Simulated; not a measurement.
**Calculated ⁹¹Zr NMR of the central transition for ZrO2**

Cell: an entry of the Crystallography Open Database (COD; perhaps a calculated or model structure), ions relaxed with PBE at fixed cell.

Space group P2_1/c (No. 14); a = 5.1487, b = 5.2023, c = 5.3231 Å, β = 99.16°.

| site | Wyckoff | site symmetry | x | y | z |
| --- | --- | --- | --- | --- | --- |
| Zr | 4e | 1 | 0.2766 | 0.0421 | 0.2097 |
| O5 | 4e | 1 | 0.4482 | 0.7576 | 0.4789 |
| O9 | 4e | 1 | 0.0702 | 0.3353 | 0.3422 |

One atom of each set is listed.

All values are calculated (DFT, PBE, plane waves and PAW (field gradients read without the response of the frozen cores, which leaves them typically 4 to 6 % off), scalar-relativistic, 420 eV cutoff, Γ-centred 5×5×5 k-points, Fermi–Dirac smearing 0.02 eV), not measured.

⁹¹Zr has I = 5/2 and Q = -176.0 mb (Pyykkö 2018); at 35.2 T its Larmor frequency is ν₀ = 139.9 MHz. Only the quadrupole interaction is simulated: positions count from each site's isotropic chemical shift, and shift anisotropy, dipolar and J coupling are left out.

Q: Simulate the second-order pattern (static powder, Gaussian broadening 6 kHz) of site Zr (7 O at 2.05–2.26 Å).

A: The calculation gives C_Q = -22.8 MHz and η = 0.13, so ν_Q = 3.42 MHz and the centre of gravity lies at -160 ppm (-22.4 kHz).

offset (kHz), height and a bar:
```
    -91.2          1 
    -84.9         23 #######
    -78.7         62 ##################
    -72.4         76 #######################
    -66.2        100 ##############################
    -59.9         87 ##########################
    -53.6         67 ####################
    -47.4         58 #################
    -41.1         53 ################
    -34.9         50 ###############
    -28.6         48 ##############
    -22.4         46 ##############
    -16.1         46 ##############
     -9.9         45 ##############
     -3.6         44 #############
      2.6         38 ###########
      8.9         37 ###########
     15.2         40 ############
     21.4         45 ##############
     27.7         55 ################
     33.9         80 ########################
     40.2         88 ##########################
     46.4         27 ########
     52.7          1
```

At this cell the principal stresses reach 6 GPa in size with PBE, which can matter for small gradients. Without spin–orbit coupling (the program notes it for Zr) the gradients can shift by some per cent, and by up to a factor of two, as the program warns.

Time and hardware: the run behind this (12 atoms in its input) took 95 s of wall time on one thread of Intel Xeon Platinum 8259CL (Skylake/Cascade Lake), with a peak memory of 0.61 GiB. The command was `dft run input.yaml --threads 1 --pin off --max-ram 3072MiB --backend cpu --events-out ev --progress --plain --runs-dir out`. The host was shared, and the program was a development build.
